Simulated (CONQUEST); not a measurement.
MnRh:

```
Rh Mn
1.0
     2.77893    0.00000    0.00000
     0.00000    2.77893    0.00000
     0.00000    0.00000    3.56000
Rh Mn
1 1
Direct
  0.50000 0.50000 0.50000
  0.00000 0.00000 0.00000
```

| Property | Result |
| --- | --- |
| Program | CONQUEST 1.3 |
| Task | single point |
| Functional | PBE |
| Potentials or basis | PseudoDojo NC PBE, DZP, grid cutoff 150 Ha |
| k mesh | 10 × 10 × 8 |
| Occupations | fermi-dirac, width 0.05 eV |
| Spin | collinear spin, ferromagnetic start |
| Starting moments | [0.6, 4.0] μB |

On this cell: pressure 4.2 GPa; largest force under 0.003 eV/Å; net moment 3.50 μB per cell; site moments Rh -0.13; Mn +3.63 μB; band gap on the k mesh none (metal or under the smearing width).

The same run follows on a disturbed copy (atoms moved at random, drawn with an rms of 0.05 Å):

```xyz
2
Lattice="2.7789 0.0000 0.0000 0.0000 2.7789 0.0000 0.0000 0.0000 3.5600" Properties=species:S:1:pos:R:3 pbc="T T T"
Rh    1.4236    1.3812    1.7769
Mn    0.0102    2.7509    3.5579
```

Question: What does the disturbed cell give?

Answer: The energy (extrapolated to zero smearing) moves by +1.3 meV/atom; pressure 4.3 GPa; largest force 0.163 eV/Å; net moment 3.50 μB per cell; site moments Rh -0.13; Mn +3.63 μB; band gap on the k mesh none (metal or under the smearing width).

Forces in eV/Å, atoms in the order of the input:
```
Rh  -0.131 -0.097  0.009
Mn   0.120  0.093 -0.007
```

Stress tensor (GPa, compression positive):
```
 7.09  0.04  0.00
 0.04  7.10 -0.01
 0.00 -0.01 -1.44
```

The forces don't sum to zero, so they hold noise of the program's grid.

Caveats: moments can come out somewhat high in this basis; the basis of atomic orbitals isn't converged, which shifts pressures, moduli and gaps.

Timing: two timed runs behind this (PBE single point) took 11 min of wall time each, on one thread of AMD EPYC 7B13 (Zen 3). Launch command: `OMP_NUM_THREADS=1 Conquest`. The hosts were shared with other jobs.
